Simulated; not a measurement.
# AgBr (Fm-3m): a series of runs, part 2 of 3

The steps go on from the part before.

## 3. Elastic constants, LDA

The input, input.yaml:

```yaml
crystal:
  lattice:
    - [0.0, 2.87015, 2.87015]
    - [2.87015, 0.0, 2.87015]
    - [2.87015, 2.87015, 0.0]
  atoms:
    - { symbol: Ag, position: [0.0, 0.0, 0.0] }
    - { symbol: Br, position: [0.5, 0.5, 0.5] }
hamiltonian:
  xc: lda
  pseudopotentials: { kind: paw }
kpoints:
  mp_grid: { grid: [6, 6, 6] }
scf:
  occupations: { method: fixed }
output:
  forces: true
  stress: true
elastic:
  mode: relaxed_ion
  stencil: two_point
```

Potentials or basis: built-in PAW.

On the command line:

```sh
$ dft run input.yaml --threads 2 --pin off --max-ram 5632MiB --backend cpu --events-out ev --progress --plain --runs-dir out
```

The log of the run:

```text
Warning: RAYON_NUM_THREADS=2 ignored (pool sized by the plan → 2); use --threads N
Engine: dft, x86_64-unknown-linux-gnu
Pseudopotentials: kind: paw
Pseudopotential: Ag, paw, valence charge 19, recommended cutoff 420 eV (normal), Ag.paw
Pseudopotential: Br, paw, valence charge 7, recommended cutoff 420 eV (normal), Br.paw
Functional definition: SPW92
  exchange = slater_x
  correlation = pw_c
Crystal: 2 atoms, lattice volume = 47.287 Å³
Basis set: ecut = 420 eV, 941 PW (Γ)
Bands: 17, of which v1, the nominal top of the filled ones, is band 13 counted from 1 (12 counted from 0)
Symmetry: 48 space group operations
Space group: Fm-3m (ITA 225), of the structure as read, at distance tolerance 3.6e-5 Å
k-points: 16 of 216
Non-local potential: Ag, projectors of the file, l = 0: 3, l = 1: 2, l = 2: 2, l = 3: 1
Non-local potential: Br, projectors of the file, l = 0: 2, l = 1: 2, l = 2: 2
PAW form: soft (Blöchl's): semilocal exchange-correlation on the pseudo side does not see the compensation charge
PAW frozen core: Ag, regenerated for the run's functional, and the local potential with it (the file was generated under x = pbe(κ = 0.804, μ = 0.2195149727645171), c = pbe(β = 0.06672455060314922))
PAW frozen core: Br, regenerated for the run's functional, and the local potential with it (the file was generated under x = pbe(κ = 0.804, μ = 0.2195149727645171), c = pbe(β = 0.06672455060314922))
PAW one-centre angular grid: Ag, 590 points (default); XC on 64 Gauss nodes
PAW one-centre angular grid: Br, 110 points (default); XC on 64 Gauss nodes
Initial density: superposition of atomic densities (neutral atoms: chi_scale 0, normalization atom), corrected by the library's trained network
Initial wavefunctions: pseudopotential atomic-orbital guess
Functional: x = slater, c = lda
SCF iter   1: F=—  HF=-10152.424407 eV  |F-HF|=—  |Δ(HF+E_count)|=         —  Δρ=9.28e-3  dr2=3.36e-2  ethr=1.77e-3  ⟨swp⟩=5.0  Hψ=1118  notcnv=0  defer=27
preconditioner: auto → none  [insulator: Δε(μ)=0.277 eV  Ē_g=10.376 eV  n_scr=14 (ndim 8)  ℏωp=22.9 eV  f_vac=0.022  ε∞_Penn≈5.9]
SCF iter   2: F=—  HF=-10152.417862 eV  |F-HF|=—  |Δ(HF+E_count)|=   6.54e-3  Δρ=4.52e-3  dr2=6.56e-3  ethr=1.29e-4  ⟨swp⟩=2.9  Hψ=622  notcnv=0  defer=29
SCF iter   3: F=—  HF=-10152.415956 eV  |F-HF|=—  |Δ(HF+E_count)|=   1.91e-3  Δρ=1.82e-3  dr2=7.07e-4  ethr=2.52e-5  ⟨swp⟩=2.8  Hψ=484  notcnv=0  defer=30
[... 62 lines left out ...]
  E_hartree    = 1451.487007
  E_xc         = -442.545646
  E_vxc        = -336.474690  (∫ρ·V_xc dr)
  E_paw        = -5934.352740  (= ΣΔE_a)
  E_vpaw       = -430.336397  (= ΣTr[D̂ρ^β])
  E_aug_tail   = 0.000264  (compensation charges beyond the density's cutoff)
  E_ewald      = -2721.318514
  E_core_change = 0.931319  (= ΣΔE_core)
  E_smearing   = -0.000000  (= −TS)
  E_closure    = 0.000000  (closes the sum)
  Σ components = -10152.415769   (vs F -10152.415769, Δ=0.00e0)
--- Forces (eV/Å), atoms counted from 1 ---
  atom   1  Ag    -0.00000000    -0.00000000     0.00000000
  atom   2  Br     0.00000000    -0.00000000    -0.00000000
  max |Σ_I F_I| component: 9.01e-30 eV/Å
--- Stress (GPa, compression-positive) ---
       -4.191516       0.000000       0.000000
        0.000000      -4.191516       0.000000
       -0.000000       0.000000      -4.191516
  P = ⅓ Tr σ = -4.1915 GPa (-41.915 kbar)
--- Band table (eV; the first three rows and the last of 16) ---
  k-point 0: bands = ["-82.1078", "-45.6972", "-45.6972", "-45.6972", "-7.2611", "5.0243", "5.0243", "5.0256", "5.0256", "5.0256", "5.9479", "5.9479", "5.9479", "8.2563", "17.7307", "17.7307", "17.7307"]
  k-point 1: bands = ["-82.1078", "-45.6976", "-45.6972", "-45.6972", "-7.1550", "4.3543", "4.4541", "4.4541", "5.1012", "5.1012", "5.4945", "6.6403", "6.6403", "9.6261", "15.7601", "16.8759", "16.8759"]
  k-point 2: bands = ["-82.1078", "-45.6985", "-45.6974", "-45.6974", "-6.9278", "3.0509", "3.8705", "3.8705", "5.2590", "5.2590", "5.5836", "7.5031", "7.5031", "11.1455", "14.3303", "15.1686", "15.1686"]
  k-point 15: bands = ["-82.1077", "-45.6986", "-45.6981", "-45.6979", "-6.7524", "3.6827", "3.8233", "4.1464", "5.4468", "5.4491", "5.4624", "5.5326", "6.1851", "10.6864", "14.9987", "15.8650", "15.9595"]
--- Elastic constants: 2 strain directions × 2 members + reference (group order 48) ---
  dense FFT box of the reference and of every strained cell: 30×30×30
  strains applied: 11, 23; error gains: componentwise 1.00 (the most a stress slope's error grows in a printed constant), spectral 1.73 (1 for all six strains in a standard setting)
  C = ∂σ_k/∂η_j (tension-positive GPa; Voigt order 11 22 33 23 13 12):
        52.047     33.567     33.567     -0.000      0.000      0.000
        33.567     52.047     33.567      0.000     -0.000      0.000
        33.567     33.567     52.047      0.000      0.000      0.000
         0.000      0.000      0.000      9.363      0.000      0.000
         0.000      0.000     -0.000     -0.000      9.363      0.000
         0.000     -0.000      0.000     -0.000     -0.000      9.363
  reference stress σ⁰ (GPa):      4.192      4.192      4.192     -0.000      0.000     -0.000
  C* (energy form; C + prestress term) asymmetry max|C*_kj − C*_jk| = 1.421e-14 GPa — a small one proves nothing (zero by symmetry where the batch's group is 432, −43m or m−3m); a large one is finite-difference/SCF noise where every solve meets its electron count
  moduli (Voigt/Reuss/Hill, GPa): K = 39.73/39.73/39.73   G = 9.31/9.31/9.31   E = 25.92   ν = 0.391
  mechanically stable: yes (min eigenvalue of sym C = 9.36 GPa)
  strain η (Voigt 11):  stress-route row diagonal C_11 = 52.05 GPa, energy-path curvature d²(F+E_count+ΔE)/dδ²/Ω₀ = 52.16 GPa
         δ    σ_11 (GPa)             F (eV)   n_scf  n_hpsi   n_pw
    -2.000e-3       4.0856      -10152.4182188       7    9417    941   relax 0 steps, max|allowed force component| 1.48e-31 eV/Å
     2.000e-3       4.2938      -10152.4132606       5    7873    941   relax 0 steps, max|allowed force component| 2.37e-30 eV/Å
  strain η (Voigt 23):  stress-route row diagonal C_44 = 9.36 GPa, energy-path curvature d²(F+E_count+ΔE)/dδ²/Ω₀ = 7.35 GPa
         δ    σ_23 (GPa)             F (eV)   n_scf  n_hpsi   n_pw
    -2.000e-3      -0.0187      -10152.4157669       7   14140    941   relax 0 steps, max|allowed force component| 6.31e-30 eV/Å
     2.000e-3       0.0187      -10152.4157669       5   11759    941   relax 0 steps, max|allowed force component| 0.00e0 eV/Å
```

elastic.tsv:

```text
# convention: tension-positive GPa; Voigt order 11 22 33 23 13 12; engineering shear strains; stresses and constants hold the Pulay correction, whose part of sigma0, of c and of each member's stress the lines and columns named pulay_correction_..._gpa give (of c_energy it is that of c and, on the columns of strains 1 to 3, that of sigma0; of a layer's constants it is that of c in the plane, times a tenth of its plane spacing in ang); where a line pulay_correction_withheld stands none holds it
[... 15 lines left out ...]
6	7.7957031509e-30	-7.7957029548e-30	1.4012984643e-45	-1.5777218104e-30	-1.5777218104e-30	9.3629380588e0	-2.3161111831e-16	-2.3161111831e-16	-2.3161111831e-16	-1.5777218104e-30	-1.5777218104e-30	9.3629380588e0	1.0218123059e-33	-1.0218196466e-33	4.2764235361e-50	-4.8148248610e-35	4.8148248610e-35	-4.7500314777e-2
```

elastic_members.tsv:

```text
# convention: tension-positive GPa; Voigt order 11 22 33 23 13 12; engineering shear strains; stresses and constants hold the Pulay correction, whose part of sigma0, of c and of each member's stress the lines and columns named pulay_correction_..._gpa give (of c_energy it is that of c and, on the columns of strains 1 to 3, that of sigma0; of a layer's constants it is that of c in the plane, times a tenth of its plane spacing in ang); where a line pulay_correction_withheld stands none holds it
[... 10 lines left out ...]
3	2.0000000000e-3	4.1916265573e0	4.1915869417e0	4.1915869417e0	1.8721793351e-2	0.0000000000e0	-2.7793334197e-16	-1.0152415767e4	-1.0152415767e4	5	11759	941	0	0.0000000000e0	0.0000000000e0	-2.8324102746e-2	-2.8300890469e-2	-2.8300890469e-2	-9.5033557130e-5	-1.6963704954e-20	-1.6963704954e-20	1.8277266823e-6	0.0000000000e0
```

It took 4.5 s on 2 threads of Intel Xeon Platinum 8259CL at 2.50GHz (Skylake/Cascade Lake), shared host; peak memory 0.39 GiB.

Results:

```
Free energy                     : -10152.4158 eV
Pressure                        : -4.2 GPa
Band gap on the k mesh          : 0.38 eV, indirect (least direct gap 2.31 eV)
Elastic constants C11, C12, C44 : 52, 34, 9 GPa
Voigt bulk modulus              : 40 GPa
```

Elastic tensor in Voigt notation (GPa, in the Cartesian axes of the cell as first typed):
```
52 34 34  0  0  0
34 52 34  0  0  0
34 34 52  0  0  0
 0  0  0  9  0  0
 0  0  0  0  9  0
 0  0  0  0  0  9
```

Caveat: the cell is more than 3 GPa from zero pressure, which shifts response properties; the PAW data sets come from PBE, with cores solved anew for the run's functional, which leaves a small shift of forces and pressure.

## 4. Born charges and dielectric tensor, LDA

Edit input.yaml of step 3 so:

```diff
@@ -12,3 +12,3 @@
 kpoints:
-  mp_grid: { grid: [6, 6, 6] }
+  mp_grid: { grid: [8, 8, 8] }
 scf:
@@ -16,6 +16,4 @@
 output:
-  forces: true
-  stress: true
-elastic:
-  mode: relaxed_ion
-  stencil: two_point
+  eigenvalues: true
+dielectric:
+  method: response
```

Potentials or basis: built-in PAW.

On the command line:

```sh
$ dft run input.yaml --threads 2 --pin off --max-ram 5632MiB --backend cpu --events-out ev --progress --plain --runs-dir out
```

The log of the run:

```text
Warning: RAYON_NUM_THREADS=2 ignored (pool sized by the plan → 2); use --threads N
Engine: dft, x86_64-unknown-linux-gnu
Pseudopotentials: kind: paw
Pseudopotential: Ag, paw, valence charge 19, recommended cutoff 420 eV (normal), Ag.paw
Pseudopotential: Br, paw, valence charge 7, recommended cutoff 420 eV (normal), Br.paw
Functional definition: SPW92
  exchange = slater_x
  correlation = pw_c
Crystal: 2 atoms, lattice volume = 47.287 Å³
Basis set: ecut = 420 eV, 941 PW (Γ), exchange–correlation on 60×60×60 points (8 copies of the dense FFT grid, shifted against one another)
Bands: 17, of which v1, the nominal top of the filled ones, is band 13 counted from 1 (12 counted from 0)
Symmetry: 48 space group operations
k-points: 59 of 512 (irreducible under 8 space group operations, time reversal used)
Non-local potential: Ag, projectors of the file, l = 0: 3, l = 1: 2, l = 2: 2, l = 3: 1
Non-local potential: Br, projectors of the file, l = 0: 2, l = 1: 2, l = 2: 2
PAW form: soft (Blöchl's): semilocal exchange-correlation on the pseudo side does not see the compensation charge
PAW frozen core: Ag, regenerated for the run's functional, and the local potential with it (the file was generated under x = pbe(κ = 0.804, μ = 0.2195149727645171), c = pbe(β = 0.06672455060314922))
PAW frozen core: Br, regenerated for the run's functional, and the local potential with it (the file was generated under x = pbe(κ = 0.804, μ = 0.2195149727645171), c = pbe(β = 0.06672455060314922))
PAW one-centre angular grid: Ag, 590 points (default); XC on 64 Gauss nodes
PAW one-centre angular grid: Br, 110 points (default); XC on 64 Gauss nodes
Initial density: superposition of atomic densities (neutral atoms: chi_scale 0, normalization atom), corrected by the library's trained network
Initial wavefunctions: pseudopotential atomic-orbital guess
Functional: x = slater, c = lda
SCF iter   1: F=—  HF=-10152.426163 eV  |F-HF|=—  |Δ(HF+E_count)|=         —  Δρ=9.32e-3  dr2=3.39e-2  ethr=1.77e-3  ⟨swp⟩=5.0  Hψ=4153  notcnv=0  defer=107
preconditioner: auto → none  [insulator: Δε(μ)=0.277 eV  Ē_g=10.375 eV  n_scr=14 (ndim 8)  ℏωp=22.9 eV  f_vac=0.022  ε∞_Penn≈5.9]
SCF iter   2: F=—  HF=-10152.419551 eV  |F-HF|=—  |Δ(HF+E_count)|=   6.61e-3  Δρ=4.53e-3  dr2=6.56e-3  ethr=1.30e-4  ⟨swp⟩=2.9  Hψ=2269  notcnv=0  defer=115
SCF iter   3: F=—  HF=-10152.417661 eV  |F-HF|=—  |Δ(HF+E_count)|=   1.89e-3  Δρ=1.83e-3  dr2=7.20e-4  ethr=2.52e-5  ⟨swp⟩=2.8  Hψ=1762  notcnv=0  defer=116
SCF iter   4: F=—  HF=-10152.417502 eV  |F-HF|=—  |Δ(HF+E_count)|=   1.59e-4  Δρ=4.87e-4  dr2=6.61e-5  ethr=2.77e-6  ⟨swp⟩=2.2  Hψ=1536  notcnv=0  defer=116
SCF iter   5: F=—  HF=-10152.417481 eV  |F-HF|=—  |Δ(HF+E_count)|=   2.01e-5  Δρ=3.70e-5  dr2=3.18e-7  ethr=2.54e-7  ⟨swp⟩=1.2  Hψ=1026  notcnv=0  defer=2
SCF iter   6: F=—  HF=-10152.417451 eV  |F-HF|=—  |Δ(HF+E_count)|=   3.02e-5  Δρ=5.35e-6  dr2=6.51e-9  ethr=1.22e-9  ⟨swp⟩=2.1  Hψ=1523  notcnv=0  defer=2
SCF iter   7: F=-10152.417451 eV  HF=-10152.417451 eV  |F-HF|=1.46e-11  |Δ(HF+E_count)|=  3.66e-10  Δρ=3.98e-7  dr2=2.83e-11  ethr=1.00e-12  ⟨swp⟩=4.6  Hψ=4615  notcnv=0
SCF 1 converged in 7 iterations: F = -10152.417451 eV  dr2 = 2.83e-11
NSCF: frozen V_eff on 35 k-points
DFPT response loops at Γ: preconditioner auto → none (the input reference at scf.mixing.eps_inf says where Resta's filter doesn't serve); β = 0.50; Broyden in place of MSR1
── the response to a field inside a basis, on 8×8×8 k-points: an SCF that follows is theirs, and a resumed run solves both again ──
Bands: 14, of which v1, the nominal top of the filled ones, is band 13 counted from 1 (12 counted from 0)
k-points: 60 of 512 (irreducible under 12 space group operations)
Initial density: handed on by an earlier stage of this run
Initial wavefunctions: pseudopotential atomic-orbital guess (no wavefunctions were taken with the density)
Eigensolver: Dense (60 Hₖ)
SCF iter   1: F=—  HF=-10152.414482 eV  |F-HF|=—  |Δ(HF+E_count)|=         —  Δρ=2.39e-4  dr2=2.72e-6  ethr=1.00e-1
preconditioner: auto → none  [insulator: Δε(μ)=0.709 eV  Ē_g=7.440 eV  n_scr=14 (ndim 8)  ℏωp=22.9 eV  f_vac=0.018  ε∞_Penn≈10.5]
SCF iter   2: F=—  HF=-10152.414484 eV  |F-HF|=—  |Δ(HF+E_count)|=   1.86e-6  Δρ=1.21e-4  dr2=9.22e-7  ethr=1.05e-8
SCF iter   3: F=—  HF=-10152.414485 eV  |F-HF|=—  |Δ(HF+E_count)|=   1.02e-6  Δρ=4.46e-5  dr2=8.01e-7  ethr=3.54e-9
SCF iter   4: F=-10152.414484 eV  HF=-10152.414484 eV  |F-HF|=9.66e-9  |Δ(HF+E_count)|=   2.55e-7  Δρ=6.36e-6  dr2=1.31e-8  ethr=3.08e-9
SCF 1 converged in 4 iterations: F = -10152.414484 eV  dr2 = 1.31e-8
DFPT response loops at Γ: mixed as the last ones told, above
SCF converged after 7 iterations
Free energy (F): -10152.417451 eV
Harris-Foulkes:  -10152.417451 eV  (|F-HF|=1.46e-11)
Internal energy: -10152.417451 eV  (E = F + TS)
E sigma→0 (E₀):  -10152.417451 eV
Fermi energy:    7.879017 eV
--- Per-component energies (eV) ---
  E_band       = -370.474824
  E_kinetic    = 661.219053
  E_local      = -3329.563098  (includes V_loc(G=0)·N_el)
  E_nonlocal   = 161.738573
  E_hartree    = 1451.464785
  E_xc         = -442.539789
  E_vxc        = -336.467855  (∫ρ·V_xc dr)
  E_paw        = -5934.350044  (= ΣΔE_a)
  E_vpaw       = -430.331411  (= ΣTr[D̂ρ^β])
  E_aug_tail   = 0.000264  (compensation charges beyond the density's cutoff)
  E_ewald      = -2721.318514
  E_core_change = 0.931319  (= ΣΔE_core)
  E_smearing   = -0.000000  (= −TS)
  E_closure    = 0.000000  (closes the sum)
  Σ components = -10152.417451   (vs F -10152.417451, Δ=0.00e0)
--- Band table (eV; the first three rows and the last of 59) ---
  k-point 0: bands = ["-82.1083", "-45.6977", "-45.6977", "-45.6977", "-7.2631", "5.0240", "5.0240", "5.0254", "5.0254", "5.0254", "5.9462", "5.9462", "5.9462", "8.2559", "17.7302", "17.7302", "17.7302"]
  k-point 1: bands = ["-82.1083", "-45.6979", "-45.6977", "-45.6977", "-7.2015", "4.6355", "4.6355", "4.6720", "5.0694", "5.0694", "5.5486", "6.4052", "6.4052", "9.1517", "16.3060", "17.3029", "17.3029"]
  k-point 2: bands = ["-82.1083", "-45.6985", "-45.6978", "-45.6978", "-7.0462", "3.6495", "4.1231", "4.1231", "5.1789", "5.1789", "5.5104", "7.1019", "7.1019", "10.5269", "14.8494", "15.9492", "15.9492"]
  k-point 58: bands = ["-82.1083", "-45.6988", "-45.6988", "-45.6984", "-6.7463", "3.6206", "3.8717", "3.8717", "5.4490", "5.4500", "5.5507", "5.5507", "6.2803", "11.4797", "14.7985", "15.3886", "15.3886"]
--- Dielectric response (ions clamped): 3 representative field directions + reference, inside a basis on a mesh of 512 k-points (Σ response iterations 15) ---
  ε∞ (high-frequency dielectric tensor):
        6.581050    -0.000000    -0.000000
       -0.000000     6.581050    -0.000000
       -0.000000    -0.000000     6.581050
  Born effective charges Z* (e; rows j = field, columns β = displacement):
    site 0:
         1.54718    0.00000   -0.00000
        -0.00000    1.54718   -0.00000
         0.00000   -0.00000    1.54718
    site 1:
        -1.54718   -0.00000    0.00000
         0.00000   -1.54718    0.00000
        -0.00000    0.00000   -1.54718
  Z* charge neutrality: 2.722e-4 e pre-enforcement
  solved inside a basis spanned on kpoints, on 8×8×8 k-points, its susceptibility summed on 12×12×12: ε∞ is read to err by 1.8e-2, Z* by 2.0e-2 e (field_mesh: kpoints solves on kpoints); Z* is corrected for what the basis lacks
```

It took 23 s on 2 threads of Intel Xeon Platinum 8259CL at 2.50GHz (Skylake/Cascade Lake), shared host; peak memory 0.56 GiB.

Results:

| Item | Value |
| --- | --- |
| Free energy | -10152.4175 eV |
| Band gap on the k mesh | 0.38 eV, indirect (least direct gap 2.31 eV) |
| Electronic dielectric tensor (diagonal) | 6.58 |
| Born charges (mean of the diagonal) | Ag +1.55; Br -1.55 e |

Levels at points of the mesh, in eV from the valence-band top:
```tsv
k point	band 9	band 10	band 11	band 12	band 13	band 14	band 15	band 16	band 17
(0.00, 0.00, 0.00)	-2.85	-2.85	-1.93	-1.93	-1.93	0.38	9.85	9.85	9.85
(0.00, 0.00, -0.50)	-2.54	-2.54	-2.20	0.00	0.00	3.50	6.37	6.59	6.59
(0.00, -0.50, -0.50)	-2.86	-2.69	-2.43	-2.43	-2.34	1.34	6.93	8.84	10.80
(-0.50, 0.00, -0.50)	-2.86	-2.69	-2.43	-2.43	-2.34	1.34	6.93	8.84	10.80
```

Electronic dielectric tensor:
```
6.58 0.00 0.00
0.00 6.58 0.00
0.00 0.00 6.58
```

Born effective charge tensors (e):
atom 1, Ag
```
1.55 0.00 0.00
0.00 1.55 0.00
0.00 0.00 1.55
```
atom 2, Br
```
-1.55  0.00  0.00
 0.00 -1.55  0.00
 0.00  0.00 -1.55
```

Caveat: the gap is small at this level, which inflates the dielectric constant; the PAW data sets come from PBE, with cores solved anew for the run's functional, which leaves a small shift of forces and pressure.

(Part 2 of 3 ends here.)
